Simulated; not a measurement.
## LaNiC2 under changes of volume

One of the cells (13.876 Å³/atom); the others are scaled copies at fixed shape and fractional positions:

```xyz
4
Lattice="3.9968 0.0000 0.0000 0.0000 2.2694 3.0597 0.0000 -2.2694 3.0597" Properties=species:S:1:pos:R:3 pbc="T T T"
La    0.0000    0.0000    0.0033
Ni    1.9984    0.0000    3.7425
C     1.9984   -0.6792    1.8447
C     1.9984    0.6792    1.8447
```

The cell is a database's computed one.

| Quantity | Value |
| --- | --- |
| Program | unnamed code |
| Functional | PBEsol |
| Potentials or basis | built-in PAW |
| Cutoff | 420 eV (not typed: the program's choice for these potentials) |
| k mesh | 7 × 7 × 7 |
| Occupations | fermi-dirac, width 0.05 eV |
| Spin | non-collinear spin, ferromagnetic start, spin-orbit coupling |
| Starting moments | [[0.0, 0.0, 0.0], [0.0, 0.0, 1.0], [0.0, 0.0, 0.0], [0.0, 0.0, 0.0]] μB |

```csv
volume (Å³/atom),energy over the lowest point (meV/atom),pressure (GPa),largest force (eV/Å)
13.044,11.03,7.1,1.298
13.321,2.25,3.1,0.923
13.599,0.00,-0.4,0.570
13.876,3.64,-3.7,0.239
14.154,12.59,-6.6,0.077
14.431,?,?,?
14.709,44.28,-11.5,0.647
```

What does the run at 14.431 Å³/atom give?

Energy over the lowest point 26.29 meV/atom; pressure -9.2 GPa; largest force 0.369 eV/Å.

Worked out: A Birch-Murnaghan fit of order 3 (a polynomial in V^(-2/3)) to the other rows has its minimum at 13.56 Å³/atom with B0 = V·E''(V) = 168 GPa and B' = 4.2 at fixed shape and positions, which overstates the stiffness. It gives 26.27 meV/atom at 14.431 Å³/atom, against the run's 26.29, and -dE/dV = -9.2 GPa, against -9.2.

Energies are extrapolated to zero smearing.

Caveats: the PAW data sets come from PBE, with cores solved anew for the run's functional, which leaves a small shift of forces and pressure; the starting moments weren't kept; the thresholds are loose for stress; forces of over 1 eV/Å show positions far from the minimum, so gaps and moduli don't describe the material at rest (some runs).

Time and hardware: 7 timed runs behind this (PBEsol single point with spin-orbit coupling; inputs of 4 atoms) needed 43 to 74 s of wall time each (median 56 s), on 2 threads of AMD EPYC 7B13 (Zen 3). Launch command: `dft run input.yaml --threads 2 --pin off --max-ram 5120MiB --backend cpu --events-out ev --progress --plain --runs-dir out`. The hosts were shared, and the program was a development build.
